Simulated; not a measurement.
TiZn3 under strains and displacements

The calculation used an electronic-structure code, DFT PBE, scalar-relativistic, plane waves, PAW.

Settings: cutoff 420 eV, Γ-centred mesh 10×10×10 on the computed 4-atom cell, Gaussian smearing of 0.10 eV; no spin polarisation.

Reference cell:

```yaml
crystal:
  lattice:
    - [3.93220, 0.00000, 0.00000]
    - [0.00000, 3.93220, 0.00000]
    - [0.00000, 0.00000, 3.93220]
  atoms:
    - { symbol: Ti, position: [0.00000, 0.00000, 0.00000] }
    - { symbol: Zn, position: [0.00000, 0.50000, 0.50000] }
    - { symbol: Zn, position: [0.50000, 0.00000, 0.50000] }
    - { symbol: Zn, position: [0.50000, 0.50000, 0.00000] }
```

Each variant moves atoms of this cell by the vectors given, if any (Å), and then applies a symmetric strain (tensor components, Cartesian axes). The reference cell isn't relaxed at this level. Energies are per atom at zero smearing, counted from the lowest variant. Pressure is positive in compression.

1. strain (xx yy zz yz xz xy, %) 3.04 2.26 1.54 3.00 -1.37 -0.54; moves: Ti1 (0.029, -0.020, -0.030); Zn2 (0.036, 0.039, 0.052); Zn3 (-0.056, -0.043, 0.009); Zn4 (-0.009, 0.023, -0.032)
2. strain (xx yy zz yz xz xy, %) 4.75 4.75 4.75 0.00 0.00 0.00
3. strain (xx yy zz yz xz xy, %) -1.85 -1.85 -1.85 0.00 0.00 0.00

```tsv
result	ΔE (meV/atom)	P (GPa)	largest force (eV/Å)
A	0.0	5.30	0.00
B	37.8	-5.46	0.43
C	78.3	-10.38	0.00
```

(1) Which variant gave which result?

Spin polarisation was left out, and a magnetic state may lie lower.

Results:

(1) A is 3, B is 1, C is 2. The pressure falls as the cell grows: from the smallest volume to the largest the variants are 3, 1, 2.

Run times: 3 timed runs behind this (PBE single point; inputs of 4 atoms) needed 14 s to 3.3 min of wall time each, on one thread (processor not recorded). Launch command: `dft run input.yaml --threads 1 --pin off --max-ram 1331MiB --backend cpu --events-out ev --progress --plain --runs-dir out`. The program was a development build.
